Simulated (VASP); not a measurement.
## GaN: single point with LDA

The system is GaN.

```xyz
2
Lattice="0.0000 2.1352 2.1352 2.1352 0.0000 2.1352 2.1352 2.1352 0.0000" Properties=species:S:1:pos:R:3 pbc="T T T"
Ga   -0.1500    0.0000   -0.1500
N     2.1352    2.1352    2.1352
```

Measurements of this composition are mostly on another form, of space group No. 186.

The cell isn't the ideal one: atom 1 (Ga) moved by (-0.150, -0.150) A along x and z.

```json
{
  "Program": "VASP 6.6.1",
  "Task": "single point",
  "Functional": "LDA",
  "Potentials or basis": "VASP PAW LDA potentials, release 64 (Ga_d, N)",
  "Cutoff": "520 eV",
  "k mesh": "14 × 14 × 14",
  "Occupations": "gaussian, width 0.03 eV",
  "Spin": "no spin polarisation"
}
```

```json
{
 "Pressure": "-7.8 GPa",
 "Largest force": "0.403 eV/Å",
 "Band gap on the k mesh": "0.29 eV, indirect (least direct gap 2.32 eV)"
}
```

Forces on the atoms (eV/Å):
```
Ga   0.285  0.000  0.285
N   -0.285  0.000 -0.285
```

Stress tensor (GPa, compression positive):
```
 -4.80   0.00   0.26
  0.00 -13.84   0.00
  0.26   0.00  -4.80
```

Levels at points of the mesh, in eV from the valence-band top:
```tsv
k point	band 6	band 7	band 8	band 9	band 10	band 11	band 12	band 13
(0.00, 0.00, 0.00)	-13.96	-0.54	-0.37	-0.35	1.97	13.53	13.63	14.53
(0.50, 0.00, 0.00)	-13.35	-8.19	-0.28	-0.27	4.69	8.10	9.03	9.92
(0.00, 0.50, 0.00)	-13.45	-8.07	-0.30	-0.15	4.65	8.29	9.00	9.32
(0.50, 0.50, 0.00)	-10.93	-6.95	-2.92	-2.85	0.33	7.58	11.60	14.12
(0.50, 0.00, 0.50)	-10.95	-6.89	-2.99	-2.72	0.29	7.41	11.52	14.09
```

Wall time 66 s on 1 thread of Intel(R) Xeon(R) Platinum 8488C (Sapphire Rapids), on a shared host, peak memory 0.23 GiB.

A k mesh can miss the band edges.
